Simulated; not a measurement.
**Stationary points along a deformation path in CsCl**

Method: DFT PBE, scalar-relativistic, plane waves, PAW. Settings: plane waves to 420 eV, k-mesh 6×6×6 (Γ-centred), Gaussian smearing 0.05 eV. No spin polarisation. Energies are free energies at this smearing, counted from the undisturbed cell; pressure is positive in compression.

The undisturbed cell (as given, not relaxed at this level; it stands at 1.0 GPa):

```
CELL_PARAMETERS angstrom
4.12300 0.00000 0.00000
0.00000 4.12300 0.00000
0.00000 0.00000 4.12300
ATOMIC_POSITIONS crystal
Cs 0.00000 0.00000 0.00000
Cl 0.50000 0.50000 0.50000
```

At fixed volume and fractional coordinates, lengths along (0.000, 0.000, 1.000) are scaled against those across it; ρ is that ratio over its starting value. V = 35.044 Å³/atom. Δσ is the stress along the axis less the mean stress across it (compression positive).

```
    ρ  ΔE (meV/atom)  Δσ (GPa) space group
0.650          588.5     25.74       P4/mmm
0.707          332.8     16.56       P4/mmm
0.780          150.2      9.46       P4/mmm
0.850           59.1      5.32       P4/mmm
0.920           14.8      2.48       P4/mmm
0.960            3.5      1.18       P4/mmm
1.000            0.0      0.00        Pm-3m
1.050            4.9     -1.38       P4/mmm
1.100           18.7     -2.71       P4/mmm
1.200           70.2     -5.46       P4/mmm
1.300          151.0     -8.46       P4/mmm
1.414          277.2    -12.25       P4/mmm
1.500          395.6    -15.33       P4/mmm
```

**Question.** How does the stress give the slope of the energy, and where is the energy stationary?

**Answer.** Along the path d ln(length) is 2/3 d ln ρ on the axis and −1/3 d ln ρ across it, so dE/d ln ρ = −(2/3) V Δσ: the energy falls with ρ where Δσ is positive. Δσ vanishes or changes sign at ρ = 1.000 (Pm-3m), a minimum at 0.0 meV/atom. Pairs of stationary points between two samples would go unseen, and could change a minimum read from distant neighbours into a maximum. At ρ = 1.000 the cell is cubic, where symmetry alone makes the stress isotropic and the slope zero.

**Question.** Which shear constant sets the curvature at ρ = 1?

**Answer.** For a cubic crystal E/V = (2/3) C (ln ρ)² with C = C′ = (C11 − C12)/2, so Δσ = −2C ln ρ. The parabola of Δσ against ln ρ through ρ = 0.960, 1 and 1.050 gives C ≈ 14.3 GPa with the ions clamped, rough because the steps are large. It is the stress–strain coefficient at this cell's pressure of 1.0 GPa, not the zero-pressure constant.

**Question.** Integrate that slope from ρ = 1 to 0.850 by the trapezoid rule.

**Answer.** With V/N in Å³ and 1 eV/Å³ = 160.2 GPa the slopes at ρ = 1.000, 0.960, 0.920, 0.850 are 0, -172, -362, -775 meV/atom per unit of ln ρ. The steps add 3.5 + 11.4 + 45.0 = 59.8 meV/atom, against 59.1 from the energies; the trapezoid rule misses the curvature of the slope within each step.

Time and hardware: 13 of the runs behind this (PBE single point; inputs of 2 atoms) took 1.7 to 3 s of wall time each (median 2.2 s), on one thread of Arm Neoverse V1. Launch command: `dft run input.yaml --threads 1 --pin off --max-ram 2560MiB --backend cpu --events-out ev --progress --plain --runs-dir out`. The hosts were shared, and the program was a development build.
